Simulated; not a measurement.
Runs of the program on NbB2. It takes space group P6/mmm (No. 191, hexagonal). Conventional cell: a = 3.086 Å, b = 3.086 Å, c = 3.306 Å, α = 90.00°, β = 90.00°, γ = 120.00°. Nb (site symmetry 6/mmm) is surrounded by 12 B at 2.43 Å. B (site symmetry -6m2) has 3 B at 1.78 Å as nearest neighbours.

```csv
task,level,potentials or basis,U,cell,k mesh,cutoff (eV),points for each segment of the path,hubbard projectors,double counting,mesh quality,gap on the mesh (eV),pressure (GPa),V0 of scaled cells (Å³/atom),B0 (GPa)
band structure,PBE,PseudoDojo stringent (PBE files),-,as given,10 × 10 × 8,1116,14,-,-,not flagged,none,6.4,-,-
band structure,PBE,built-in PAW earlier set,-,as given,10 × 10 × 8,770,14,-,-,not flagged,none,6.4,-,-
single point,PBE,built-in PAW,-,as given,6 × 6 × 5,420,-,-,-,coarse,none,(b),-,-
relaxation of cell and atoms,r2SCAN+U,built-in PAW,Nb d U = 7 eV,relaxed,10 × 10 × 8,500,-,ortho-atomic (the default),fll (the default),not flagged,-,0.0,-,-
band structure,LDA+U,built-in PAW,Nb d U = 7 eV,as given,10 × 10 × 8,420,14,ortho-atomic (the default),fll (the default),not flagged,none,-2.7,-,-
equation of state,RPBE,built-in PAW,-,as given,10 × 10 × 8,420,-,-,-,not flagged,-,-,(a),278
band structure,PBEsol,built-in PAW,-,as given,10 × 10 × 8,420,14,-,-,not flagged,none,0.5,-,-
equation of state,BLYP+D4,built-in PAW,-,as given,10 × 10 × 8,420,-,-,-,not flagged,-,-,9.09,291
```

Alike in all rows: no spin polarisation; smearing fermi-dirac 0.05 eV.

**Question.** Estimate the missing entries.

**Answer.** (a) 9.41; (b) 6.8.

Caveats: some runs use coarse meshes; the PAW data sets come from PBE, with cores solved anew for the run's functional, which leaves a small shift of forces and pressure (some runs); the U is typed as a test and isn't derived for this compound (some runs); the potentials were made for another functional, which shifts forces and pressure (some runs); the cell was scaled at fixed shape and fractional positions, which overstates the stiffness of a crystal with free parameters, most of all of layers and chains (some runs); the plane-wave basis is chosen anew once the cell has moved, so the energies of steps on either side of that aren't comparable (some runs); U without spin polarisation on a metal has little footing (some runs).

A k mesh can miss the band edges, and the runs leave out spin-orbit coupling on Nb.

A gap of «none» marks a metal or a gap under the smearing width.

Wall-clock times with 3 atoms in the input: PBE single point, 0.9 s; PBEsol band structure, 2.9 s; LDA+U band structure, 5.5 s; PBE band structure (2 runs), 6.7 to 11 s each; RPBE equation of state, 12 s; BLYP+D4 equation of state, 15 s; r2SCAN+U cell relaxation, 27 s. They ran on 2 threads of Arm Neoverse N1. Launch command of the longest: `dft run input.yaml --threads 2 --pin off --max-ram 5120MiB --backend cpu --events-out ev --progress --plain --runs-dir out`. Each time covers all that its run computed. The hosts were shared, and the program was a development build.
